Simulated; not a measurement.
Input and command of a plane-wave DFT calculation:

```yaml
crystal:
  lattice:
    - [-2.5923872641, -4.4901464543, 0.0]
    - [2.5923872641, -4.4901464543, 0.0]
    - [0.0, 2.9934309695, 9.6256423237]
  atoms:
    - { symbol: Li, position: [0.1195891057, 0.1195891057, 0.2962673171] }
    - { symbol: Li, position: [0.6109316748, 0.6109316748, 0.7702950243] }
    - { symbol: Li, position: [0.3739178211, 0.3739178211, 0.0592534634] }
    - { symbol: Li, position: [0.8652603902, 0.8652603902, 0.5332811707] }
    - { symbol: Nb, position: [-0.0162326829, -0.0162326829, 0.8888019512] }
    - { symbol: Nb, position: [0.492424748, 0.492424748, 0.4147742439] }
    - { symbol: Nb, position: [0.2380960325, 0.2380960325, 0.6517880975] }
    - { symbol: Nb, position: [0.7467534634, 0.7467534634, 0.1777603902] }
    - { symbol: O, position: [0.4867768446, 0.2437439358, 0.5332811707] }
    - { symbol: O, position: [0.9954342755, 0.7524013667, 0.0592534634] }
    - { symbol: O, position: [0.8652603902, 0.4867768446, 0.5332811707] }
    - { symbol: O, position: [0.3739178211, 0.9954342755, 0.0592534634] }
    - { symbol: O, position: [0.2437439358, 0.8652603902, 0.5332811707] }
    - { symbol: O, position: [0.7524013667, 0.3739178211, 0.0592534634] }
    - { symbol: O, position: [-0.0105847796, 0.2324481292, 0.7702950243] }
    - { symbol: O, position: [0.4980726513, 0.7411055601, 0.2962673171] }
    - { symbol: O, position: [0.6109316748, -0.0105847796, 0.7702950243] }
    - { symbol: O, position: [0.1195891057, 0.4980726513, 0.2962673171] }
    - { symbol: O, position: [0.2324481292, 0.6109316748, 0.7702950243] }
    - { symbol: O, position: [0.7411055601, 0.1195891057, 0.2962673171] }
basis:
  ecutwfc: 500
kpoints:
  mp_grid: { grid: [5, 5, 3] }
hamiltonian:
  xc: r2scan
scf:
  occupations: { method: gaussian, width: 0.05 }
output:
  forces: true
  stress: true
  eigenvalues: true
```

```bash
dft run input.yaml --threads 2 --pin off --max-ram 5120MiB --backend cpu --events-out ev --progress --plain --runs-dir out
```

Processor: Intel(R) Xeon(R) 6975P-C (Granite Rapids), 2 threads, on a host shared with other jobs.

**Question.** Estimate time, memory and problem size.

**Answer.** About 33 s on 2 threads of Intel(R) Xeon(R) 6975P-C (Granite Rapids), with other jobs on the host, peak memory 1.4 GiB. It solves 88 bands at 38 k points (the mesh reduced by symmetry) with about 5693 plane waves, in 10 SCF iterations.
